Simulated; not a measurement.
TaSeS: what symmetry allows forces and stress to be

```
Ta Se S
1.0
     3.30454    0.00000    0.00000
    -1.65227    2.86182    0.00000
     0.00000    0.00000    6.54388
Ta Se S
1 1 1
Direct
  0.00000 0.00000 0.01773
  0.66667 0.33333 0.75002
  0.33333 0.66667 0.23225
```

Computed with DFT PBE, scalar-relativistic, plane waves, PAW.

Plane waves to 420 eV, a k mesh through Γ of 15×15×8 on the computed 3-atom cell and Gaussian smearing (0.10 eV); no spin polarisation.

This distorted cell has space group P3m1, with 6 operations.

Task: Without a calculation: in which directions can each atom feel a force?

Result: A force must be left unchanged by every operation that keeps its atom in place, so it lies in the space that those operations leave fixed. Atoms that the group maps onto each other feel forces of one size.
```
atom site symmetry operations at the site equivalent to atom allowed force (Cartesian)
 Ta1            3m.                       6                   1   along (0.00, 0.00, 1.00)
 Se2            3m.                       6                   2   along (0.00, 0.00, 1.00)
  S3            3m.                       6                   3   along (0.00, 0.00, 1.00)
```

That leaves 3 independent force components of 9, tied by 1 condition that the forces sum to zero, so 2 remain. A relaxation in this cell that keeps the symmetry moves the atoms in these directions alone.

Task: And the stress tensor?

Result: It must be invariant under the point group, which leaves 2 independent components: yz, xz, xy vanish; xx = yy.

Task: Do the computed values obey this?

Result: Yes. Forces (eV/Å):
```
Ta1  0.000  0.000 -1.917
Se2  0.000  0.000 -0.268
S3   0.000  0.000  2.186
```

Stress (GPa, compression positive, xx yy zz yz xz xy): 12.70 12.70 9.57 0.00 0.00 0.00. The program imposes the same operations on density, forces and stress, so this confirms the analysis and is no independent test of the calculation.

Spin–orbit coupling is left out, which can shift energies with elements as heavy as these. The cell holds layers, and where no dispersion correction was added their binding is poorly described. Spin polarisation was left out, and a magnetic state may lie lower.

The PBE single point behind this (3 atoms in its input) took 50 s on one thread (processor not recorded). The command was `dft run input.yaml --threads 1 --pin off --max-ram 1331MiB --backend cpu --events-out ev --progress --plain --runs-dir out`. The program was a development build.
